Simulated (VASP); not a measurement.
# TaSe2 in VASP: the effect of target pressure

Crystal: TaSe2.

```
Ta Se
1.0
     3.43000    0.00000    0.00000
    -1.71500    2.97047    0.00000
     0.00000    0.00000   12.71000
Ta Se
2 4
Direct
  0.00000 0.00000 0.75000
  0.00000 0.00000 0.25000
  0.66667 0.33333 0.88200
  0.33333 0.66667 0.38200
  0.66667 0.33333 0.61800
  0.33333 0.66667 0.11800
```

Alike in all runs:

| Item | Value |
| --- | --- |
| Program | VASP 6.6.1 |
| Task | relaxation of cell and atoms |
| Functional | PBEsol |
| Potentials or basis | VASP PAW PBE potentials, release 64 (Ta_pv, Se) |
| Cutoff | 600 eV |
| k mesh | 7 × 7 × 2 |
| Occupations | fermi-dirac, width 0.05 eV |
| Spin | no spin polarisation |

Each run relaxes the cell or the atoms first.

| target pressure | target pressure | relaxed volume (Å³/atom) |
| --- | --- | --- |
| 0 GPa | - | ? |
| 2 GPa | 2 GPa | 20.21 |
| 5 GPa | 5 GPa | 19.28 |
| 10 GPa | 10 GPa | 18.27 |
| 20 GPa | 20 GPa | 17.00 |
| 30 GPa | 30 GPa | 16.12 |

**Question.** What does the run with target pressure 0 GPa give?

**Answer.** Relaxed volume 21.41 Å³/atom.

Worked out: In Murnaghan's law V^(-B') rises as a straight line in P. The other rows fit best with B' = 6.0, V0 = 20.96 Å³/atom and B0 = 47 GPa, which gives 20.96 Å³/atom at 0 GPa, against the run's 21.41.

Caveats: the PAW data sets were made with another functional, which shifts forces and pressure a little; this functional lacks dispersion, which binds the layers, so the pressure and a relaxed spacing across them are unreliable; the cell is relaxed towards a set pressure, so the enthalpy falls and the energy may rise (some runs); the volume moved by over 15 % at a fixed basis, so the end points are rough (some runs).

Time and hardware: 6 timed runs behind this (PBEsol cell relaxation; inputs of 6 atoms) needed 1.8 to 8.5 min of wall time each (median 7 min), on one MPI rank of Intel Xeon 6975P-C (Granite Rapids). Launch command: `mpirun -np 1 vasp_std > vasp.out`. The hosts were shared, so the times are rough.
